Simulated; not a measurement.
# TiMo: the effect of functional

The system is TiMo.

```
Mo Ti
1.0
     1.62483   -2.40672    0.00000
     1.62483    2.40672    0.00000
     0.00000    0.00000    4.33409
Mo Ti
1 1
Direct
  0.00000 0.00000 0.00000
  0.50000 0.50000 0.50000
```

The cell comes from a database or a generator and needn't be the stable form of this composition.

The cell isn't the ideal one: volume scaled by 1.06.

Alike in all runs:

* Program: an electronic-structure code
* Task: single point
* Potentials or basis: built-in PAW
* k mesh: 10 × 10 × 6
* Occupations: fermi-dirac, width 0.05 eV
* Spin: no spin polarisation

**Question.** One run gave: pressure -19.4 GPa. Which functional did it use?
A. PBEsol
B. LDA
C. r2SCAN

**Answer.** B.

| functional | cutoff | pressure (GPa) |
| --- | --- | --- |
| LDA | 420 eV (not typed: the program's choice for these potentials) | -19.4 |
| PBEsol | 420 eV (not typed: the program's choice for these potentials) | -15.0 |
| r2SCAN | 500 eV (not typed: the program's choice for these potentials) | -11.1 |

Caveats: the PAW data sets come from PBE, with cores solved anew for the run's functional, which leaves a small shift of forces and pressure.

Runs at the PBE level aren't shown here.

Wall times with 2 atoms in the input: LDA single point, 3.4 s; PBEsol single point, 4.4 s; r2SCAN single point, 6.5 s. They ran on one thread of Intel Xeon at 2.3 GHz. This isn't a like-for-like benchmark. The hosts were shared, and the program was a development build.
